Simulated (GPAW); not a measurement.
Runs of GPAW 26.7.0 on ScAs. The structure is cubic, space group Fm-3m (No. 225). The conventional cell has a = 5.464 Å, b = 5.464 Å, c = 5.464 Å, α = 90.00°, β = 90.00°, γ = 90.00°. As (site symmetry m-3m) is surrounded by 6 Sc at 2.73 Å. Around Sc (site symmetry m-3m) lie 6 As at 2.73 Å. 

```tsv
task	level	potentials or basis	cell	smearing	eigensolver	optimizer	fmax	max steps	convergence	gap on the mesh (eV)	pressure (GPa)	relaxed volume (Å³/atom)
single point	LDA	the program's PAW data sets (release 1.2.1) made for this functional, pw	as given	gaussian 0.1 eV	-	-	-	-	-	none	-5.2	-
single point	PBE	GPAW PAW data sets (gpaw-data 1.2.1), pw	as given	gaussian 0.029 eV	-	-	-	-	-	none	0.9	-
relaxation of cell and atoms	BLYP+D3(BJ)	PAW data sets generated in the run's folder for this functional, pw	relaxed	fermi-dirac 0.05 eV	davidson	BFGS	0.02 eV/Å	100	density=1e-05 forces=0.0001	none	0.1	19.50
relaxation of cell and atoms	RPBE+D4	the program's PAW data sets (release 1.2.1) made for this functional, pw	relaxed	fermi-dirac 0.05 eV	-	BFGS	0.01 eV/Å	40	density=1e-05 forces=0.0001	none	0.1	(b)
relaxation of cell and atoms	BLYP+D4	PAW data sets generated in the run's folder for this functional, pw	relaxed	fermi-dirac 0.05 eV	davidson	FIRE	0.01 eV/Å	40	density=1e-05 forces=0.0001	none	0.1	(a)
```

Alike in all rows: no spin polarisation; k mesh 8 × 8 × 8; cutoff (eV) 600.

Estimate the missing entries.

(a) 20.11; (b) 19.78.

Caveats: the real-space grid changes only in steps as the cell moves (some runs); pairwise dispersion overbinds metals, which lowers pressure and volume (some runs).

A k mesh can miss the band edges, and the runs leave out spin-orbit coupling on As.

A gap of «none» marks a metal or a gap under the smearing width.

Wall times with 2 atoms in the input: LDA single point, 17 s; PBE single point, 17 s; BLYP+D3(BJ) cell relaxation, 55 s; RPBE+D4 cell relaxation, 90 s; BLYP+D4 cell relaxation, 5.2 min. They ran on one thread of Arm Neoverse V1. This isn't a like-for-like benchmark. The hosts were shared with other jobs.
